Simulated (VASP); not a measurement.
# SrTe (Pm-3m) in VASP: further runs

Runs on SrTe. Level: PBE. Tasks: single point.

Everything below comes from runs of VASP 6.6.1. Logs are shortened: lines on timing, memory, paths and dates and some standing lists are left out, and cuts for length are marked.

## (1) The crystal as given

Symmetry: Pm-3m, No. 221, cubic system. The conventional cell has a = 4.088 Å, b = 4.088 Å, c = 4.088 Å, α = 90.00°, β = 90.00°, γ = 90.00°. Around Sr (site symmetry m-3m) lie 8 Te at 3.54 Å. Te (site symmetry m-3m) has 8 Sr at 3.54 Å as nearest neighbours.

The cell comes from a database or a generator and needn't be the stable form of this composition.

## (2) Single point, PBE

The input, INCAR:

```
SYSTEM = SrTe
PREC = Accurate
ENCUT = 520
EDIFF = 1E-6
ISMEAR = 0
SIGMA = 0.05
LREAL = .False.
LASPH = .True.
NELM = 60
ALGO = Normal
ISIF = 2
LWAVE = .False.
LCHARG = .False.
GGA = PE
NBANDS = 15
```

The input, KPOINTS:

```
regular mesh
0
Gamma
  10 10 10
  0 0 0
```

The input, POSCAR:

```
SrTe
1.0
    4.0879160000      0.0000000000      0.0000000000
    0.0000000000      4.0879160000      0.0000000000
    0.0000000000      0.0000000000      4.0879160000
Sr Te
1 1
Direct
    0.0000000000      0.0000000000      0.0000000000
    0.5000000000      0.5000000000      0.5000000000
```

Potentials or basis: VASP PAW PBE potentials, release 64 (Sr_sv, Te).

Launch:

```sh
> cat potpaw_PBE.64/Sr_sv/POTCAR potpaw_PBE.64/Te/POTCAR > POTCAR
> mpirun -np 1 vasp_std > vasp.out
```

OUTCAR:

```text
SYSTEM = SrTe
   PREC = Accurate
   ENCUT = 520
   EDIFF = 1E-6
   ISMEAR = 0
   LREAL = .False.
   LASPH = .True.
   NELM = 60
   ISIF = 2
   GGA = PE

 ion  position               nearest neighbor table
   1  0.000  0.000  0.000-   2 3.54   2 3.54   2 3.54   2 3.54   2 3.54   2 3.54   2 3.54   2 3.54

   2  0.500  0.500  0.500-   1 3.54   1 3.54   1 3.54   1 3.54   1 3.54   1 3.54   1 3.54   1 3.54

  LATTYP: Found a simple cubic cell.
 ALAT       =     4.0879160000

  Lattice vectors:

 A1 = (   4.0879160000,   0.0000000000,   0.0000000000)
 A2 = (   0.0000000000,   4.0879160000,   0.0000000000)
 A3 = (   0.0000000000,   0.0000000000,   4.0879160000)

Analysis of symmetry for initial positions (statically):
=====================================================================
 Subroutine PRICEL returns:
 Original cell was already a primitive cell.

 Routine SETGRP: Setting up the symmetry group for a
 simple cubic supercell.

 Subroutine GETGRP returns: Found 48 space group operations
 (whereof 48 operations were pure point group operations)
 out of a pool of 48 trial point group operations.

The static configuration has the point symmetry O_h .

Analysis of symmetry for dynamics (positions and initial velocities):
=====================================================================
 Subroutine PRICEL returns:
 Original cell was already a primitive cell.

 Routine SETGRP: Setting up the symmetry group for a
 simple cubic supercell.

 Subroutine GETGRP returns: Found 48 space group operations
 (whereof 48 operations were pure point group operations)
 out of a pool of 48 trial point group operations.

The dynamic configuration has the point symmetry O_h .

 Subroutine INISYM returns: Found 48 space group operations
 (whereof 48 operations are pure point group operations),
 and found     1 'primitive' translations

----------------------------------------------------------------------------------------

                                     Primitive cell

  volume of cell :      68.3134

  direct lattice vectors                    reciprocal lattice vectors
     4.087916000  0.000000000  0.000000000     0.244623422  0.000000000  0.000000000
     0.000000000  4.087916000  0.000000000     0.000000000  0.244623422  0.000000000
     0.000000000  0.000000000  4.087916000     0.000000000  0.000000000  0.244623422

  length of vectors
     4.087916000  4.087916000  4.087916000     0.244623422  0.244623422  0.244623422

  position of ions in fractional coordinates (direct lattice)
     0.000000000  0.000000000  0.000000000
     0.500000000  0.500000000  0.500000000

  ion indices of the primitive-cell ions
   primitive index   ion index
                 1           1
                 2           2

----------------------------------------------------------------------------------------

 KPOINTS: regular mesh

Automatic generation of k-mesh.
 Grid dimensions read from file:
 generate k-points for:   10   10   10

 Generating k-lattice:

  Cartesian coordinates                     Fractional coordinates (reciprocal lattice)
     0.024462342  0.000000000  0.000000000     0.100000000  0.000000000  0.000000000
     0.000000000  0.024462342  0.000000000     0.000000000  0.100000000  0.000000000
     0.000000000  0.000000000  0.024462342     0.000000000  0.000000000  0.100000000

  Length of vectors
     0.024462342  0.024462342  0.024462342

  Shift w.r.t. Gamma in fractional coordinates (k-lattice)
     0.000000000  0.000000000  0.000000000

 Subroutine IBZKPT returns following result:
 ===========================================

 Found     56 irreducible k-points:

 Following reciprocal coordinates:
            Coordinates               Weight
  0.000000  0.000000  0.000000      1.000000
  0.100000  0.000000  0.000000      6.000000
  0.200000  0.000000  0.000000      6.000000
  0.300000  0.000000  0.000000      6.000000
  0.400000  0.000000  0.000000      6.000000
  0.500000  0.000000  0.000000      3.000000
[... 16 lines left out ...]
  0.200000  0.100000  0.100000     24.000000
  0.300000  0.100000  0.100000     24.000000
 [... further k-points ...]
   k-points           NKPTS =     56   k-points in BZ     NKDIM =     56   number of bands    NBANDS=     15
   number of dos      NEDOS =    301   number of ions     NIONS =      2
   total plane-waves  NPLWV =  27000
   dimension x,y,z NGX =    30 NGY =   30 NGZ =   30
   dimension x,y,z NGXF=    60 NGYF=   60 NGZF=   60
   ions per type =               1   1
   NGX,Y,Z   is equivalent  to a cutoff of  12.20, 12.20, 12.20 a.u.
   NGXF,Y,Z  is equivalent  to a cutoff of  24.40, 24.40, 24.40 a.u.
 SYSTEM =  SrTe
   PREC   = accura    normal or accurate (medium, high low for compatibility)
   ISTART =      0    job   : 0-new  1-cont  2-samecut
   ICHARG =      2    charge: 1-file 2-atom 10-const
   ISPIN  =      1    spin polarized calculation?
   LNONCOLLINEAR =      F non collinear calculations
   LSORBIT =      F    spin-orbit coupling
   LASPH  =      T    aspherical Exc in radial PAW
   ENCUT  =  520.0 eV  38.22 Ry    6.18 a.u.   7.60  7.60  7.60*2*pi/ulx,y,z
   NELM   =     60;   NELMIN=  2; NELMDL= -5     # of ELM steps
   EDIFF  = 0.1E-05   stopping-criterion for ELM
   LREAL  =      F    real-space projection
   EDIFFG = 0.1E-04   stopping-criterion for IOM
   NSW    =      0    number of steps for IOM
   IBRION =     -1    ionic relax: 0-MD 1-quasi-New 2-CG
   NFREE  =      0    steps in history (QN), initial steepest desc. (CG)
   ISIF   =      2    stress and relaxation
   ISYM   =      2    0-nonsym 1-usesym 2-fastsym
   POTIM  = 0.5000    time-step for ionic-motion
   TEBEG  =    0.0;   TEEND  =   0.0 temperature during run
   PSTRESS=    0.0 pullay stress
   NELECT =      16.0000    total number of electrons
   NUPDOWN=      -1.0000    fix difference up-down
   EMIN   =  10.00;   EMAX   =-10.00  energy-range for DOS
   EFERMI =   0.00;   METHOD = LEGACY
   ISMEAR =     0;   SIGMA  =   0.05  broadening in eV -4-tet -1-fermi 0-gaus
   EFERMI_NEDOS =   21; number of points for ismear=-14 and -15
   IALGO  =     38    algorithm
   IMIX   =      4    mixing-type and parameters
     AMIX     =   0.40;   BMIX     =  1.00
     AMIX_MAG =   1.60;   BMIX_MAG =  1.00
  volume/ion in A,a.u.               =      34.16       230.50
  Fermi-wavevector in a.u.,A,eV,Ry     =   1.009128  1.906975 13.855344  1.018339
  Thomas-Fermi vector in A             =   2.142037
   LORBIT       =      0    0 simple, 1 ext, 2 COOP (PROOUT), +10 PAW based schemes
   GGA     = PE    functional components
   LHFCALC =     F    Hartree Fock is set to
   AEXX    =    0.0000 exact exchange contribution
   IVDW    =     0    specifies the selected vdW correction
   LEPSILON=     F    determine dielectric tensor
   LRPA    =     F    only Hartree local field effects (RPA)
 non-spin polarized calculation
 Gauss-broadening in eV      SIGMA  =   0.05
  energy-cutoff  :      520.00
  volume of cell :       68.31
 maximum number of plane-waves:      1863
   NGX = 15   NGY = 15   NGZ = 15

 number of electron      16.0000000 magnetization

 Free energy of the ion-electron system (eV)
  ---------------------------------------------------
  ext. energy  EPLUGINS =         0.00000000
  ---------------------------------------------------
  free energy    TOTEN  =        -7.78850584 eV

  energy without entropy =       -7.78850584  energy(sigma->0) =       -7.78850584

 E-fermi :   4.7558     XC(G=0):  -8.9450

 val. band max:        4.5184403501   @ k =   0.5000   0.5000   0.0000
 cond. band min:       4.9887561171   @ k =   0.5000   0.5000   0.0000
 fundamental gap:      0.4703157670
 Fermi energy:         4.7558386380

 k-point     1 :       0.0000    0.0000    0.0000
  band No.  band energies     occupation
      1     -31.5095      2.00000
      2     -13.4371      2.00000
      3     -13.4371      2.00000
      4     -13.4371      2.00000
      5      -6.5292      2.00000
      6       3.7975      2.00000
      7       3.7975      2.00000
      8       3.7975      2.00000
      9       5.4348      0.00000
     10       5.4348      0.00000
     11       6.2112      0.00000
     12       9.1454      0.00000
     13       9.1454      0.00000
     14       9.1454      0.00000
     15      12.9447      0.00000

 k-point     2 :       0.1000    0.0000    0.0000
  band No.  band energies     occupation
      1     -31.5087      2.00000
      2     -13.4565      2.00000
      3     -13.4353      2.00000
      4     -13.4353      2.00000
      5      -6.4730      2.00000
      6       3.1127      2.00000
      7       3.7767      2.00000
      8       3.7767      2.00000
      9       5.4979      0.00000
     10       5.7906      0.00000
     11       6.7637      0.00000
     12       9.1742      0.00000
     13       9.1742      0.00000
     14       9.1746      0.00000
     15      12.3903      0.00000

 k-point     3 :       0.2000    0.0000    0.0000
  band No.  band energies     occupation
      1     -31.5065      2.00000
      2     -13.5067      2.00000
      3     -13.4305      2.00000
      4     -13.4305      2.00000
      5      -6.3191      2.00000
      6       2.0421      2.00000
      7       3.7210      2.00000
      8       3.7210      2.00000
      9       5.6791      0.00000
     10       6.3619      0.00000
     11       7.8789      0.00000
     12       9.2540      0.00000
     13       9.2887      0.00000
     14       9.2887      0.00000
     15      11.3875      0.00000

 k-point     4 :       0.3000    0.0000    0.0000
  band No.  band energies     occupation
      1     -31.5037      2.00000
      2     -13.5675      2.00000
      3     -13.4245      2.00000
      4     -13.4245      2.00000
      5      -6.1133      2.00000
      6       1.1128      2.00000
      7       3.6497      2.00000
      8       3.6497      2.00000
      9       5.9473      0.00000
     10       7.1543      0.00000
     11       8.8821      0.00000
     12       9.3587      0.00000
     13       9.5367      0.00000
     14       9.5367      0.00000
     15      10.4360      0.00000
[... 307 lines left out ...]
 k-point    22 :       0.1000    0.1000    0.1000
  band No.  band energies     occupation
      1     -31.5070      2.00000
      2     -13.4578      2.00000
      3     -13.4496      2.00000
      4     -13.4496      2.00000
      5      -6.3690      2.00000
      6       2.9264      2.00000
      7       3.2847      2.00000
      8       3.2847      2.00000
      9       6.1532      0.00000
     10       6.1532      0.00000
     11       7.2784      0.00000
     12       8.9879      0.00000
     13       8.9879      0.00000
     14       9.7723      0.00000
     15      12.5646      0.00000

 k-point    23 :       0.2000    0.1000    0.1000
  band No.  band energies     occupation
      1     -31.5048      2.00000
      2     -13.5019      2.00000
      3     -13.4486      2.00000
      4     -13.4446      2.00000
      5      -6.2309      2.00000
      6       2.1069      2.00000
      7       3.2309      2.00000
      8       3.2736      2.00000
      9       6.1998      0.00000
     10       6.8463      0.00000
     11       7.7703      0.00000
     12       8.9262      0.00000
     13       9.1467      0.00000
     14      10.0866      0.00000
     15      11.7973      0.00000

 k-point    24 :       0.3000    0.1000    0.1000
  band No.  band energies     occupation
      1     -31.5021      2.00000
      2     -13.5607      2.00000
      3     -13.4419      2.00000
      4     -13.4384      2.00000
      5      -6.0474      2.00000
      6       1.2435      2.00000
      7       3.2528      2.00000
      8       3.3522      2.00000
      9       6.2860      0.00000
     10       7.5551      0.00000
     11       8.0519      0.00000
     12       9.2298      0.00000
     13       9.4462      0.00000
     14      10.1158      0.00000
     15      11.0174      0.00000

 [... further k-points ...]

------------------------ aborting loop because EDIFF is reached ----------------------------------------

  FORCE on cell =-STRESS in cart. coord.  units (eV):
  Direction    XX          YY          ZZ          XY          YZ          ZX
  --------------------------------------------------------------------------------------
  -------------------------------------------------------------------------------------
  Total        0.0193092      0.0193092      0.0193092      0.0000000      0.0000000      0.0000000
  in kB        0.4528660      0.4528660      0.4528660      0.0000000      0.0000000      0.0000000
  external PRESSURE =       0.4528660 kB  Pullay stress =       0.0000000 kB

 VOLUME and BASIS-vectors are now :
 -----------------------------------------------------------------------------
  energy-cutoff  :      520.00
  volume of cell :       68.31
      direct lattice vectors                 reciprocal lattice vectors
     4.087916000  0.000000000  0.000000000     0.244623422  0.000000000  0.000000000
     0.000000000  4.087916000  0.000000000     0.000000000  0.244623422  0.000000000
     0.000000000  0.000000000  4.087916000     0.000000000  0.000000000  0.244623422

 POSITION                                       TOTAL-FORCE (eV/Angst)
 -----------------------------------------------------------------------------------
      0.00000      0.00000      0.00000         0.000000      0.000000      0.000000
      2.04396      2.04396      2.04396         0.000000      0.000000      0.000000
 -----------------------------------------------------------------------------------
    total drift:                                0.000000     -0.000000     -0.000000

  FREE ENERGIE OF THE ION-ELECTRON SYSTEM (eV)
  ---------------------------------------------------
  free  energy   TOTEN  =        -7.7885058351 eV

  energy  without entropy=       -7.7885058351  energy(sigma->0) =       -7.78850584
```

It took 36 s on 1 thread of Intel Xeon Platinum 8488C (Sapphire Rapids), shared host; peak memory 0.2 GiB.

What came out:

```
Free energy            : -7.7885 eV
Pressure               : 0.0 GPa
Band gap on the k mesh : 0.47 eV, direct
```

Caveat: spin-orbit coupling is left out, which moves the levels of the heavy elements. PBE gaps usually lie below the measured ones, often by a third to a half.

## (3) Single point, PBE

The input, INCAR:

```
PREC = Accurate
ENCUT = 520
EDIFF = 1E-7
ISMEAR = 0
SIGMA = 0.05
LREAL = False
LASPH = True
NELM = 100
ALGO = Normal
ISIF = 2
LWAVE = False
LCHARG = False
GGA = PE
NBANDS = 15
```

The input, KPOINTS:

```
regular mesh
0
Gamma
  8 8 8
```

POSCAR is that of step 2.

Potentials or basis: VASP PAW PBE potentials, release 64 (Sr_sv, Te).

Launch:

```sh
> cat potpaw_PBE.64/Sr_sv/POTCAR potpaw_PBE.64/Te/POTCAR > POTCAR
> mpirun -np 1 vasp_std > vasp.out
```

It took 48 s on 1 thread of Intel Xeon Platinum 8488C (Sapphire Rapids), shared host; peak memory 0.18 GiB.

Results (log left out):

* Free energy: -7.7873 eV
* Pressure: 0.0 GPa
* Band gap on the k mesh: 0.47 eV, direct

Levels at points of the mesh, in eV from the valence-band top:
```csv
k point,band 5,band 6,band 7,band 8,band 9,band 10,band 11,band 12
"(0.00, 0.00, 0.00)",-11.05,-0.72,-0.72,-0.72,0.91,0.91,1.69,4.62
"(0.50, 0.00, 0.00)",-10.37,-4.26,-0.95,-0.95,1.83,4.14,4.93,4.96
"(0.50, 0.50, 0.00)",-10.18,-2.96,-2.96,0.00,0.47,2.85,3.06,3.06
"(0.50, 0.50, 0.50)",-9.70,-3.26,-3.26,-3.26,3.34,3.34,3.34,6.21
```

Caveat: spin-orbit coupling is left out, which moves the levels of the heavy elements.
